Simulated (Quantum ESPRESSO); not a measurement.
# TlBr (Pm-3m) in Quantum ESPRESSO: a series of runs, part 3 of 3

Quantum ESPRESSO 7.5. Earlier steps stand in the parts before.

**6. Dielectric tensor, BLYP**

File pw.in:

```
&CONTROL
  calculation = 'scf'
  prefix = 'pwscf'
  outdir = './tmp'
  pseudo_dir = './pseudo'
  tprnfor = .true.
  tstress = .true.
  disk_io = 'low'
/
&SYSTEM
  ibrav = 0
  nat = 2
  ntyp = 2
  ecutwfc = 62
  nbnd = 16
  input_dft = 'blyp'
  occupations = 'smearing'
  smearing = 'fd'
  degauss = 0.00367493
/
&ELECTRONS
  conv_thr = 4d-10
  electron_maxstep = 120
  mixing_beta = 0.5
/
ATOMIC_SPECIES
Tl   204.3800 Tl.upf
Br    79.9040 Br.upf
CELL_PARAMETERS angstrom
   3.9800000000    0.0000000000    0.0000000000
   0.0000000000    3.9800000000    0.0000000000
   0.0000000000    0.0000000000    3.9800000000
ATOMIC_POSITIONS angstrom
Tl     0.0000000000    0.0000000000    0.0000000000
Br     1.9900000000    1.9900000000    1.9900000000
K_POINTS automatic
6 6 6 1 1 1
```

File scf2.in:

```
&CONTROL
  calculation = 'scf'
  prefix = 'pwscf'
  outdir = './tmp'
  pseudo_dir = './pseudo'
  tprnfor = .true.
  tstress = .true.
  disk_io = 'low'
/
&SYSTEM
  ibrav = 0
  nat = 2
  ntyp = 2
  ecutwfc = 62
  nbnd = 16
  input_dft = 'blyp'
  occupations = 'fixed'
/
&ELECTRONS
  conv_thr = 1d-13
  electron_maxstep = 120
  mixing_beta = 0.5
  startingpot = 'file'
  startingwfc = 'file'
/
ATOMIC_SPECIES
Tl   204.3800 Tl.upf
Br    79.9040 Br.upf
CELL_PARAMETERS angstrom
   3.9800000000    0.0000000000    0.0000000000
   0.0000000000    3.9800000000    0.0000000000
   0.0000000000    0.0000000000    3.9800000000
ATOMIC_POSITIONS angstrom
Tl     0.0000000000    0.0000000000    0.0000000000
Br     1.9900000000    1.9900000000    1.9900000000
K_POINTS automatic
6 6 6 1 1 1
```

File ph.in:

```
dielectric of TlBr
&INPUTPH
  prefix = 'pwscf'
  outdir = './tmp'
  tr2_ph = 1d-18
  fildyn = 'dyn'
  niter_ph = 90
  alpha_mix(1) = 0.7
  epsil = .true.
  trans = .false.
  zeu = .true.
/
0.0000000000 0.0000000000 0.0000000000
```

Potentials or basis: PseudoDojo 0.4.1 SR PBE standard.

On the command line:

```bash
$ OMP_NUM_THREADS=1 pw.x -in pw.in > pw.out
$ OMP_NUM_THREADS=1 pw.x -in scf2.in > scf2.out
$ OMP_NUM_THREADS=1 ph.x -in ph.in > ph.out
```

pw.out:

```text
This program is part of the open-source Quantum ESPRESSO suite
     for quantum simulation of materials; please cite
         "P. Giannozzi et al., J. Phys.:Condens. Matter 21 395502 (2009);
         "P. Giannozzi et al., J. Phys.:Condens. Matter 29 465901 (2017);
         "P. Giannozzi et al., J. Chem. Phys. 152 154105 (2020);
     in publications or presentations arising from this work. More details at

     IMPORTANT: XC functional enforced from input :
     Exchange-correlation= BLYP
                           (   1   3   1   3   0   0   0)
     Any further DFT definition will be discarded
     Please, verify this is what you really want

     Message from routine setup:
     using ibrav=0 with symmetry is DISCOURAGED, use correct ibrav instead

     G-vector sticks info
     --------------------
     sticks:   dense  smooth     PW     G-vecs:    dense   smooth      PW
     Sum        1109    1109    325                28113    28113    4385

     Using Slab Decomposition

     bravais-lattice index     =            0
     lattice parameter (alat)  =       7.5211  a.u.
     unit-cell volume          =     425.4473 (a.u.)^3
     number of atoms/cell      =            2
     number of atomic types    =            2
     number of electrons       =        20.00
     number of Kohn-Sham states=           16
     kinetic-energy cutoff     =      62.0000  Ry
     charge density cutoff     =     248.0000  Ry
     scf convergence threshold =      4.0E-10
     mixing beta               =       0.5000
     number of iterations used =            8  plain     mixing
     Exchange-correlation= BLYP
                           (   1   3   1   3   0   0   0)

     celldm(1)=   7.521110  celldm(2)=   0.000000  celldm(3)=   0.000000
     celldm(4)=   0.000000  celldm(5)=   0.000000  celldm(6)=   0.000000

     crystal axes: (cart. coord. in units of alat)
               a(1) = (   1.000000   0.000000   0.000000 )
               a(2) = (   0.000000   1.000000   0.000000 )
               a(3) = (   0.000000   0.000000   1.000000 )

     reciprocal axes: (cart. coord. in units 2 pi/alat)
               b(1) = (  1.000000  0.000000  0.000000 )
               b(2) = (  0.000000  1.000000  0.000000 )
               b(3) = (  0.000000  0.000000  1.000000 )

     PseudoPot. # 1 for Tl read from file:
     Tl.upf
     Pseudo is Norm-conserving + core correction, Zval = 13.0
     Generated using ONCVPSP code by D. R. Hamann
     Using radial grid of 2032 points,  6 beta functions with:
                l(1) =   0
                l(2) =   0
                l(3) =   1
                l(4) =   1
                l(5) =   2
                l(6) =   2

     PseudoPot. # 2 for Br read from file:
     Br.upf
     Pseudo is Norm-conserving + core correction, Zval =  7.0
     Generated using ONCVPSP code by D. R. Hamann
     Using radial grid of 1098 points,  6 beta functions with:
                l(1) =   0
                l(2) =   0
                l(3) =   1
                l(4) =   1
                l(5) =   2
                l(6) =   2

     atomic species   valence    mass     pseudopotential
     Tl               13.00   204.38000     Tl( 1.00)
     Br                7.00    79.90400     Br( 1.00)

     48 Sym. Ops., with inversion, found

   Cartesian axes

     site n.     atom                  positions (alat units)
         1        Tl     tau(   1) = (   0.0000000   0.0000000   0.0000000  )
         2        Br     tau(   2) = (   0.5000000   0.5000000   0.5000000  )

     number of k points=    10  Fermi-Dirac smearing, width (Ry)=  0.0037
                       cart. coord. in units 2pi/alat
        k(    1) = (   0.0833333   0.0833333   0.0833333), wk =   0.0740741
        k(    2) = (   0.0833333   0.0833333   0.2500000), wk =   0.2222222
        k(    3) = (   0.0833333   0.0833333   0.4166667), wk =   0.2222222
        k(    4) = (   0.0833333   0.2500000   0.2500000), wk =   0.2222222
        k(    5) = (   0.0833333   0.2500000   0.4166667), wk =   0.4444444
        k(    6) = (   0.0833333   0.4166667   0.4166667), wk =   0.2222222
        k(    7) = (   0.2500000   0.2500000   0.2500000), wk =   0.0740741
        k(    8) = (   0.2500000   0.2500000   0.4166667), wk =   0.2222222
        k(    9) = (   0.2500000   0.4166667   0.4166667), wk =   0.2222222
        k(   10) = (   0.4166667   0.4166667   0.4166667), wk =   0.0740741

     Dense  grid:    28113 G-vectors     FFT dimensions: (  40,  40,  40)

     Initial potential from superposition of free atoms

     starting charge      19.9950, renormalised to      20.0000
     Starting wfcs are   13 randomized atomic wfcs +    3 random wfcs

     Self-consistent Calculation

     iteration #  1     ecut=    62.00 Ry     beta= 0.50
     Davidson diagonalization with overlap
     ethr =  1.00E-02,  avg # of iterations =  4.9

     Threshold (ethr) on eigenvalues was too large:
     Diagonalizing with lowered threshold

     Davidson diagonalization with overlap
     ethr =  3.10E-04,  avg # of iterations =  1.7

     total energy              =    -152.73794000 Ry
     estimated scf accuracy    <       0.06163547 Ry

     iteration #  2     ecut=    62.00 Ry     beta= 0.50
     Davidson diagonalization with overlap
     ethr =  3.08E-04,  avg # of iterations =  2.0

     total energy              =    -152.75387948 Ry
     estimated scf accuracy    <       0.00355037 Ry

     iteration #  3     ecut=    62.00 Ry     beta= 0.50
     Davidson diagonalization with overlap
     ethr =  1.78E-05,  avg # of iterations =  4.9

     total energy              =    -152.75441767 Ry
     estimated scf accuracy    <       0.00046963 Ry

     iteration #  4     ecut=    62.00 Ry     beta= 0.50
     Davidson diagonalization with overlap
     ethr =  2.35E-06,  avg # of iterations =  3.8

     total energy              =    -152.75446031 Ry
     estimated scf accuracy    <       0.00001231 Ry

     iteration #  5     ecut=    62.00 Ry     beta= 0.50
     Davidson diagonalization with overlap
     ethr =  6.15E-08,  avg # of iterations =  2.0

     total energy              =    -152.75445947 Ry
     estimated scf accuracy    <       0.00000498 Ry

     iteration #  6     ecut=    62.00 Ry     beta= 0.50
     Davidson diagonalization with overlap
     ethr =  2.49E-08,  avg # of iterations =  2.0

     total energy              =    -152.75446041 Ry
     estimated scf accuracy    <       0.00000362 Ry

     iteration #  7     ecut=    62.00 Ry     beta= 0.50
     Davidson diagonalization with overlap
     ethr =  1.81E-08,  avg # of iterations =  2.0

     total energy              =    -152.75446064 Ry
     estimated scf accuracy    <       0.00000023 Ry

     iteration #  8     ecut=    62.00 Ry     beta= 0.50
     Davidson diagonalization with overlap
     ethr =  1.16E-09,  avg # of iterations =  2.0

     total energy              =    -152.75446069 Ry
     estimated scf accuracy    <          4.1E-09 Ry

     iteration #  9     ecut=    62.00 Ry     beta= 0.50
     Davidson diagonalization with overlap
     ethr =  2.04E-11,  avg # of iterations =  2.3

     End of self-consistent calculation

          k = 0.0833 0.0833 0.0833 (  3515 PWs)   bands (ev):

    -7.9730  -4.4404  -4.4404  -4.2903  -4.2896  -4.2896   0.8118   4.3253
     4.3253   4.8329  11.7107  12.0687  12.0687  13.8799  13.8799  17.8233

          k = 0.0833 0.0833 0.2500 (  3523 PWs)   bands (ev):

    -7.8803  -4.4362  -4.3836  -4.3161  -4.3091  -4.2870   0.5607   4.1789
     4.5425   5.2494   9.7729  11.6246  11.9695  13.8575  15.7343  17.5156

          k = 0.0833 0.0833 0.4167 (  3499 PWs)   bands (ev):

    -7.7827  -4.4319  -4.3424  -4.3299  -4.3259  -4.2843   0.2740   4.4821
     4.7848   5.4036   8.3235  11.0658  11.7587  14.1262  17.1944  17.7396

          k = 0.0833 0.2500 0.2500 (  3525 PWs)   bands (ev):

    -7.8066  -4.4075  -4.3479  -4.3246  -4.3086  -4.3023   0.6686   3.6018
     4.6176   5.3244   9.5110  11.0129  11.7463  14.7101  16.3372  16.9894

          k = 0.0833 0.2500 0.4167 (  3496 PWs)   bands (ev):

    -7.7303  -4.3967  -4.3424  -4.3109  -4.3037  -4.2940   0.7015   3.5734
     4.7056   4.8146   9.2221  10.5232  12.0294  14.7535  16.5664  17.1351

          k = 0.0833 0.4167 0.4167 (  3500 PWs)   bands (ev):

    -7.6770  -4.3770  -4.3325  -4.3282  -4.2946  -4.2460   1.3867   2.9731
     3.5664   4.8798   9.9892  10.4324  12.1775  14.2151  16.4690  16.6085

          k = 0.2500 0.2500 0.2500 (  3515 PWs)   bands (ev):

    -7.7383  -4.3489  -4.3489  -4.3360  -4.3360  -4.2929   0.8900   3.8962
     3.8962   5.0878  10.1628  10.1628  10.5901  15.8829  15.8829  16.9816

          k = 0.2500 0.2500 0.4167 (  3503 PWs)   bands (ev):

    -7.6676  -4.3727  -4.3401  -4.3395  -4.3010  -4.2813   1.1194   3.6328
     4.2467   4.4482   9.3361   9.4592  11.3360  15.7945  15.9440  16.8592

          k = 0.2500 0.4167 0.4167 (  3500 PWs)   bands (ev):

    -7.6029  -4.3765  -4.3664  -4.3254  -4.3096  -4.2443   1.7830   3.3392
     3.7434   4.2899   8.9728   9.2664  10.3428  15.5819  17.2350  17.4614

          k = 0.4167 0.4167 0.4167 (  3485 PWs)   bands (ev):

    -7.5250  -4.4034  -4.4034  -4.3765  -4.2426  -4.2426   2.3845   3.7717
     3.8021   3.8021   8.2111   8.2111   8.8489  17.5132  18.1418  18.1418

     the Fermi energy is     6.7791 ev

!    total energy              =    -152.75446069 Ry
     estimated scf accuracy    <          9.6E-11 Ry
     smearing contrib. (-TS)   =      -0.00000000 Ry
     internal energy E=F+TS    =    -152.75446069 Ry

     The total energy is F=E-TS. E is the sum of the following terms:
     one-electron contribution =     -30.88657565 Ry
     hartree contribution      =      28.05145328 Ry
     xc contribution           =     -48.27434183 Ry
     ewald contribution        =    -101.64499650 Ry

     convergence has been achieved in   9 iterations

     Forces acting on atoms (cartesian axes, Ry/au):

     atom    1 type  1   force =     0.00000000    0.00000000    0.00000000
     atom    2 type  2   force =     0.00000000    0.00000000    0.00000000

     Total force =     0.000000     Total SCF correction =     0.000000

     Computing stress (Cartesian axis) and pressure

          total   stress  (Ry/bohr**3)                   (kbar)     P=       35.84
   0.00024363   0.00000000   0.00000000           35.84        0.00        0.00
   0.00000000   0.00024363   0.00000000            0.00       35.84        0.00
   0.00000000   0.00000000   0.00024363            0.00        0.00       35.84

=------------------------------------------------------------------------------=
   JOB DONE.
=------------------------------------------------------------------------------=
```

Run time: 2.5 min. Hardware: 1 thread of Intel Xeon at 2.50GHz (Skylake/Cascade Lake), shared host; peak memory 0.07 GiB.

What came out:

| Property | Result |
| --- | --- |
| Free energy | -2078.3303 eV |
| Pressure | 3.6 GPa |
| Electronic dielectric tensor (diagonal) | 5.79 |
| Born charges (mean of the diagonal) | Tl +2.08; Br -2.08 e |

Electronic dielectric tensor:
```
5.79 0.00 0.00
0.00 5.79 0.00
0.00 0.00 5.79
```

Born effective charge tensors (e):
atom 1, Tl
```
2.08 0.00 0.00
0.00 2.08 0.00
0.00 0.00 2.08
```
atom 2, Br
```
-2.08  0.00  0.00
 0.00 -2.08  0.00
 0.00  0.00 -2.08
```

Caveat: the potentials were made for another functional, which shifts forces and pressure; the cell is more than 3 GPa from zero pressure, which shifts response properties. Spin-orbit coupling is left out, which matters for the levels of Tl.

**7. Dielectric tensor, AM05**

pw.in, as its differences from that of step 6:

```diff
@@ -15,3 +15,3 @@
   nbnd = 16
-  input_dft = 'blyp'
+  input_dft = 'XC-000I-000I-120L-135L-000I-000I'
   occupations = 'smearing'
```

scf2.in, as its differences from that of step 6:

```diff
@@ -15,3 +15,3 @@
   nbnd = 16
-  input_dft = 'blyp'
+  input_dft = 'XC-000I-000I-120L-135L-000I-000I'
   occupations = 'fixed'
```

ph.in is that of step 6.

Potentials or basis: PseudoDojo 0.4.1 SR PBE standard.

On the command line:

```bash
$ OMP_NUM_THREADS=1 pw.x -in pw.in > pw.out
$ OMP_NUM_THREADS=1 pw.x -in scf2.in > scf2.out
$ OMP_NUM_THREADS=1 ph.x -in ph.in > ph.out
```

pw.out:

```text
This program is part of the open-source Quantum ESPRESSO suite
     for quantum simulation of materials; please cite
         "P. Giannozzi et al., J. Phys.:Condens. Matter 21 395502 (2009);
         "P. Giannozzi et al., J. Phys.:Condens. Matter 29 465901 (2017);
         "P. Giannozzi et al., J. Chem. Phys. 152 154105 (2020);
     in publications or presentations arising from this work. More details at

     IMPORTANT: XC functional enforced from input :
     Exchange-correlation= XC-000I-000I-120L-135L-000I-000I
                           (   0   0 120 135   0   0   0)
     Any further DFT definition will be discarded
     Please, verify this is what you really want

     Message from routine setup:
     using ibrav=0 with symmetry is DISCOURAGED, use correct ibrav instead

     G-vector sticks info
     --------------------
     sticks:   dense  smooth     PW     G-vecs:    dense   smooth      PW
     Sum        1109    1109    325                28113    28113    4385

[... 165 lines left out ...]

          k = 0.0833 0.0833 0.0833 (  3515 PWs)   bands (ev):

    -8.3752  -4.7352  -4.7352  -4.5782  -4.5775  -4.5775   0.4485   3.9002
     3.9002   4.4259  11.3225  11.5996  11.5996  13.3354  13.3354  17.2246
[... 43 lines left out ...]
    -7.9139  -4.6970  -4.6970  -4.6696  -4.5311  -4.5311   2.0788   3.3453
     3.3518   3.3518   7.7192   7.7192   8.3814  16.8759  17.4789  17.4789

     the Fermi energy is     6.2302 ev

!    total energy              =    -152.58759649 Ry
     estimated scf accuracy    <          1.5E-10 Ry
     smearing contrib. (-TS)   =      -0.00000000 Ry
     internal energy E=F+TS    =    -152.58759649 Ry

     The total energy is F=E-TS. E is the sum of the following terms:
     one-electron contribution =     -30.80743718 Ry
     hartree contribution      =      27.92338645 Ry
     xc contribution           =     -48.05854927 Ry
     ewald contribution        =    -101.64499650 Ry

     convergence has been achieved in   9 iterations

     Forces acting on atoms (cartesian axes, Ry/au):

     atom    1 type  1   force =     0.00000000    0.00000000    0.00000000
     atom    2 type  2   force =     0.00000000    0.00000000    0.00000000

     Total force =     0.000000     Total SCF correction =     0.000000

     Computing stress (Cartesian axis) and pressure

          total   stress  (Ry/bohr**3)                   (kbar)     P=       -1.95
  -0.00001323   0.00000000   0.00000000           -1.95        0.00        0.00
   0.00000000  -0.00001323   0.00000000            0.00       -1.95        0.00
   0.00000000   0.00000000  -0.00001323            0.00        0.00       -1.95

=------------------------------------------------------------------------------=
   JOB DONE.
=------------------------------------------------------------------------------=
```

ph.out:

```text
This program is part of the open-source Quantum ESPRESSO suite
     for quantum simulation of materials; please cite
         "P. Giannozzi et al., J. Phys.:Condens. Matter 21 395502 (2009);
         "P. Giannozzi et al., J. Phys.:Condens. Matter 29 465901 (2017);
         "P. Giannozzi et al., J. Chem. Phys. 152 154105 (2020);
     in publications or presentations arising from this work. More details at

     WARNING: libxc functional with ID  120 depends
[... 182 lines left out ...]
      E*z (        0.00000        0.00000       -2.10981 )

     INITIALIZATION:

     DIELECTRIC CONSTANT AND EFFECTIVE CHARGES:

      Additional routines

=------------------------------------------------------------------------------=
   JOB DONE.
=------------------------------------------------------------------------------=
```

Wall time 2.5 min (1 thread of Intel Xeon at 2.50GHz (Skylake/Cascade Lake), shared host); peak memory 0.07 GiB.

What came out:

```
Free energy                             : -2076.0600 eV
Pressure                                : -0.2 GPa
Electronic dielectric tensor (diagonal) : 6.08
Born charges (mean of the diagonal)     : Tl +2.11; Br -2.11 e
```

Electronic dielectric tensor:
```
6.08 0.00 0.00
0.00 6.08 0.00
0.00 0.00 6.08
```

Born effective charge tensors (e):
atom 1, Tl
```
2.11 0.00 0.00
0.00 2.11 0.00
0.00 0.00 2.11
```
atom 2, Br
```
-2.11  0.00  0.00
 0.00 -2.11  0.00
 0.00  0.00 -2.11
```

Caveat: the potentials were made for another functional, which shifts forces and pressure.

**8. The runs side by side**

| level | potentials or basis | form of the LDA correlation | pressure (GPa) |
| --- | --- | --- | --- |
| LDA | PseudoDojo 0.4.1 SR LDA standard | PW92 | -2.8 |
| PBE | PseudoDojo 0.4.1 SR PBE standard | - | 1.2 |
| PBEsol | PseudoDojo 0.4.1 SR PBEsol standard | - | -1.2 |
| WC | PseudoDojo 0.4.1 SR PBE standard | - | -1.3 |
| BLYP | PseudoDojo 0.4.1 SR PBE standard | - | 3.6 |
| AM05 | PseudoDojo 0.4.1 SR PBE standard | - | -0.2 |

Alike in all rows: task dielectric tensor; no spin polarisation; cell as given; k mesh 6 × 6 × 6, shifted; cutoff (eV) 844; smearing fermi-dirac 0.05 eV.

Caveats: the potentials were made for another functional, which shifts forces and pressure (some runs); the cell is more than 3 GPa from zero pressure, which shifts response properties (some runs).

Absolute energies hang on the potentials; compare differences alone.
